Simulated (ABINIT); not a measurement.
Runs of ABINIT 10.8.3 (patched build) on AlPt3. It takes space group Pm-3m (No. 221, cubic). The conventional cell has a = 3.890 Å, b = 3.890 Å, c = 3.890 Å, α = 90.00°, β = 90.00°, γ = 90.00°. Pt (site symmetry 4/mmm) has 8 Pt at 2.75 Å and 4 Al at 2.75 Å as nearest neighbours. Al (site symmetry m-3m) is surrounded by 12 Pt at 2.75 Å. The cell comes from a database or a generator and needn't be the stable form of this composition.

| task | level | potentials or basis | cell | gap on the mesh (eV) | pressure (GPa) | V0 of scaled cells (Å³/atom) | B0 (GPa) |
| --- | --- | --- | --- | --- | --- | --- | --- |
| equation of state | LDA | JTH PAW LDA v2.0 | as given | - | - | (b) | 271 |
| single point | PBE | JTH PAW PBE v2.0 | atoms moved at random, drawn with an rms of 0.05 Å | none | 6.6 | - | - |
| equation of state | PBE | JTH PAW PBE v2.0 | as given | - | - | 15.08 | 226 |
| equation of state | PBEsol | JTH PAW PBE v2.0 | as given | - | - | 14.60 | (a) |
| single point | PBE | JTH PAW PBE v2.0 | as given | none | 5.7 | - | - |

Alike in all rows: no spin polarisation; k mesh 7 × 7 × 7; cutoff (eV) 435; smearing fermi-dirac 0.05 eV.

Q: Estimate the missing entries.

A: (a) 255; (b) 14.28.

Caveats: pressures at fixed basis lie under the slope of the energies (some runs); the PAW data sets were made with another functional, which shifts forces and pressure a little (some runs).

A k mesh can miss the band edges, and the runs leave out spin-orbit coupling on Pt.

A gap of «none» marks a metal or a gap under the smearing width.

Wall time of the runs with 4 atoms in the input: PBE single point (2 runs), 21 s to 2.6 min each; LDA equation of state, 2.1 min; PBE equation of state, 2.3 min; PBEsol equation of state, 3.3 min. They ran on one thread of Intel Xeon 6975P-C (Granite Rapids). Launch command: `abinit run.abi > log 2>&1`. The times give a sense of scale, and aren't a controlled comparison. The hosts were shared with other jobs.
